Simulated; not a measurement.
## Magnetic order of CoCu2SnS4 at several levels

```
CELL_PARAMETERS angstrom
-5.39560 5.39560 10.78900
2.69780 -2.69780 5.39450
2.69780 2.69780 -5.39450
ATOMIC_POSITIONS crystal
Co 0.00000 0.00000 0.00000
Cu 0.37500 0.25000 0.50000
Cu 0.12500 0.75000 0.50000
Sn 0.25000 0.50000 0.00000
S 0.18765 0.37530 0.48420
S 0.31235 0.10890 0.00000
S 0.44555 0.89110 0.51580
S 0.05445 0.62470 0.00000
Co 0.50000 0.00000 0.00000
Cu 0.87500 0.25000 0.50000
Cu 0.62500 0.75000 0.50000
Sn 0.75000 0.50000 0.00000
S 0.68765 0.37530 0.48420
S 0.81235 0.10890 0.00000
S 0.94555 0.89110 0.51580
S 0.55445 0.62470 0.00000
```

The same starts (parallel, antiparallel patterns that fit this cell, and no moments) were run with plane-wave PAW DFT (atoms fixed, collinear spin, no spin-orbit coupling; 3×6×6 Γ-centred mesh, fermi-dirac occupations of width 0.050 eV) at these levels: PBE, 420 eV; PBE with U_eff = 3.3 eV on Co d (all-electron-ortho-atomic projectors), 420 eV.

Question: How do order, exchange and moments depend on the level?

Answer: The runs give, at zero smearing:

```tsv
level	lowest state	mean moment on Co (μB)	parallel less best compensated antiparallel (meV per Co)	gain over no moments (meV per Co)
PBE	antiparallel, compensated	2.09	+46	832
PBE + U	antiparallel, compensated	2.35	+18	2097
```

Site moments are taken in small spheres that don't touch (radius about 0.4 of the atom's shortest bond), so those of the magnetic atoms read low. Both levels favour antiparallel moments: the difference runs from +18 to +46 meV per Co. The moment grows from 2.09 μB under PBE to 2.35 μB under PBE + U.

The cell is that of a Crystallography Open Database entry, unchanged but doubled along one cell vector so that moments can oppose.

Caveats: only orders that fit this cell were tried, so the true order may need a larger cell or canted moments; atoms and cell are held at the entry's values; differences under about 5 meV per magnetic atom weren't tested against a denser mesh or another U, and are taken as unresolved; the U is a value in common use, not computed for this crystal; the state without moments isn't the paramagnet, so the last column is no ordering energy, and a U inflates it.
